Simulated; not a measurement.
Spin-resolved density of states of MnPt (P4/mmm)

The geometry is a structure as deposited in COD, held fixed and not relaxed.

Functional, mesh and filling: PBE, 12×12×9 k mesh, Fermi–Dirac smearing of 0.05 eV. LAPW is all-electron LAPW. Site moments are integrated in spheres about the atoms.

The input and its command:

```yaml
crystal:
  lattice:
    - [2.83, 0.0, 0.0]
    - [0.0, 2.83, 0.0]
    - [0.0, 0.0, 3.66]
  atoms:
    - { symbol: Mn, position: [0.0, 0.0, 0.0], spin: 3.8 }
    - { symbol: Pt, position: [0.5, 0.5, 0.5], spin: 0.4 }
magnetization:
  spin_polarized: true
kpoints:
  mp_grid: { grid: [12, 12, 9] }
scf:
  occupations: { method: fermi_dirac, width: 0.05 }
  lower_state_search: "off"
hamiltonian:
  xc: pbe
  pseudopotentials: { kind: all_electron, lapw: { basis_error: 0.001 } }
output:
  forces: true
  stress: true
  eigenvalues: false
  populations: true
  dos: { projected: true, de: 0.1, e_range: [-8, 5] }
```

Command: `dft run input.yaml --threads 1 --pin off --max-ram 3072MiB --backend cpu --events-out ev --progress --plain --runs-dir out`

Q: Give the density of states by spin, smoothed by a Gaussian of 0.15 eV.

A: 
```csv
E − E_F (eV),majority (states/eV/cell),minority (states/eV/cell)
-7.00,0.20,0.16
-6.60,0.28,0.20
-6.20,0.60,0.25
-5.80,0.99,0.45
-5.40,1.46,0.77
-5.00,1.65,1.09
-4.60,1.34,1.55
-4.20,1.28,1.44
-3.80,1.56,1.25
-3.40,1.72,1.20
-3.00,2.05,1.25
-2.60,1.71,1.29
-2.20,2.13,1.71
-1.80,2.02,0.81
-1.40,1.90,0.57
-1.00,2.09,0.62
-0.60,1.71,0.56
-0.20,1.28,0.53
0.20,0.39,0.70
0.60,0.28,1.24
1.00,0.25,1.46
1.40,0.27,1.60
1.80,0.31,2.10
2.20,0.30,1.82
2.60,0.28,1.70
3.00,0.26,0.63
3.40,0.25,0.37
3.80,0.23,0.47
4.20,0.20,0.41
```
Site moments (μB): Mn1 3.82, Pt2 0.38. Cell moment 4.23 μB.

Löwdin populations of d and f shells (filled inner shells left out):

```json
{"shell": "Mn1 3d", "up": "4.77", "down": "0.83"}
{"shell": "Pt2 5d", "up": "4.73", "down": "4.33"}
```

The runs typed with the search for lower states off end where their start leads. Spin–orbit coupling is left out although heavy atoms are present. The magnetic state is the one that this cell and start allow. It needn't be the compound's measured order, which may need a larger cell or be absent.

The run behind this (2 atoms in its input) took 1.9 min of wall time on one thread of Arm Neoverse V1, with a peak memory of 0.89 GiB. The host was shared, and the program was a development build.
